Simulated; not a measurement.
# Piezoelectric response of HgSe in the P3_221 structure, calculated with an electronic-structure code

Space group P3_221 (No. 154), 6 atoms in the cell of the first input below: a = 4.565 Å, b = 4.565 Å, c = 9.964 Å, α = 90.00°, β = 90.00°, γ = 120.00°.

The structure comes from the Materials Project database of computed cells (whether it is a measured phase wasn't checked), relaxed without spin–orbit coupling to zero pressure (pressure 0.0 GPa with this functional, without spin–orbit coupling). Functional: PBE.

Input:

```yaml
crystal:
  lattice:
    - [4.5648380007, 0.0, 0.0]
    - [-2.2824190003, 3.9532656728, 0.0]
    - [0.0, 0.0, 9.9638636913]
  atoms:
    - { symbol: Hg, position: [0.0, 0.7368943549, 0.3333333333] }
    - { symbol: Hg, position: [0.2631056451, 0.2631056451, 0.0] }
    - { symbol: Hg, position: [0.7368943549, 0.0, 0.6666666667] }
    - { symbol: Se, position: [0.0, 0.4782803134, 0.8333333333] }
    - { symbol: Se, position: [0.5217196866, 0.5217196866, 0.5] }
    - { symbol: Se, position: [0.4782803134, 0.0, 0.1666666667] }
basis:
  ecutwfc: 420
  ecutrho_ratio: 4
kpoints:
  mp_grid: { grid: [8, 8, 4] }
hamiltonian:
  xc: pbe
scf:
  occupations: { method: fixed }
output:
  forces: true
  stress: true
  eigenvalues: true
  polarization: {}
elastic:
  mode: relaxed_ion
  stencil: two_point
```

```bash
dft run input.yaml --threads 8 --pin off --max-ram 15360MiB --backend cpu --events-out ev --progress --plain --runs-dir out
```

Time: 9.8 min on 8 threads of Intel(R) Xeon(R) Platinum 8175M CPU @ 2.50GHz (Skylake/Cascade Lake), with other jobs on the host, peak memory 1.7 GiB.

Elastic constants with relaxed ions (GPa, engineering shears):

|  | xx | yy | zz | yz | xz | xy |
| --- | --- | --- | --- | --- | --- | --- |
| xx | 13.4 | 1.5 | 4.3 | -4.5 | 0.0 | 0.0 |
| yy | 1.5 | 13.4 | 4.3 | 4.5 | 0.0 | 0.0 |
| zz | 4.3 | 4.3 | 27.2 | 0.0 | 0.0 | 0.0 |
| yz | -4.5 | 4.5 | 0.0 | 10.1 | 0.0 | 0.0 |
| xz | 0.0 | 0.0 | 0.0 | 0.0 | 10.1 | -4.5 |
| xy | 0.0 | 0.0 | 0.0 | 0.0 | -4.5 | 6.0 |

Proper piezoelectric stress tensor e (C/m²):

```tsv
	xx	yy	zz	yz	xz	xy
x	-0.374	0.374	0.000	-0.151	0.000	0.000
y	0.000	0.000	0.000	0.000	0.151	0.374
z	0.000	0.000	0.000	0.000	0.000	0.000
```

Signs follow the polarity of the cell as typed: the inverted crystal has all signs reversed.

Problem. Which piezoelectric strain constant d is largest in size (symmetry may tie others with it)?

Solution. d = e C⁻¹ gives d(y; xy) = 110.5 pC/N. It is large because the crystal is soft to this strain: 1/(C⁻¹) for xy is 4.0 GPa, against 27 GPa for the stiffest diagonal constant.

```json
{"": "x", "xx": "-55.2", "yy": "55.2", "zz": "0.0", "yz": "-64.1", "xz": "0.0", "xy": "0.0"}
{"": "y", "xx": "0.0", "yy": "0.0", "zz": "0.0", "yz": "0.0", "xz": "64.1", "xy": "110.5"}
{"": "z", "xx": "0.0", "yy": "0.0", "zz": "0.0", "yz": "0.0", "xz": "0.0", "xy": "0.0"}
```

Caveats: no phonons were computed, so distortions that enlarge the cell are untested, and the real phase may be another, perhaps a centrosymmetric one without piezoelectricity; no spin-orbit coupling, which matters for these elements.

The large d(y; xy) owes more to mechanical compliance than to unusual polarity, since the underlying stress coefficient is only 0.374 C/m². This is the cinnabar-type arrangement, with helical Hg-Se chains along c, covalently bonded within and weakly linked to each other. Shear in the basal plane can therefore probably be taken up by chains shifting and rotating, at little cost in bond stretching. The elastic coupling between xy and xz shear adds to the response, and it supplies most of the 64.1 pC/N for xz, where the direct piezoelectric term is small. The zero z row follows from the twofold axes perpendicular to c, and the same symmetry rules out any response to hydrostatic pressure.

HgSe is ordinarily a zinc-blende semimetal, and its cinnabar form is known under pressure. Compression should stiffen the contacts between chains, so the strain constants at zero pressure are probably an upper guide to those of the compressed phase, particularly as PBE describes such weak contacts poorly and tends to leave them too loose.
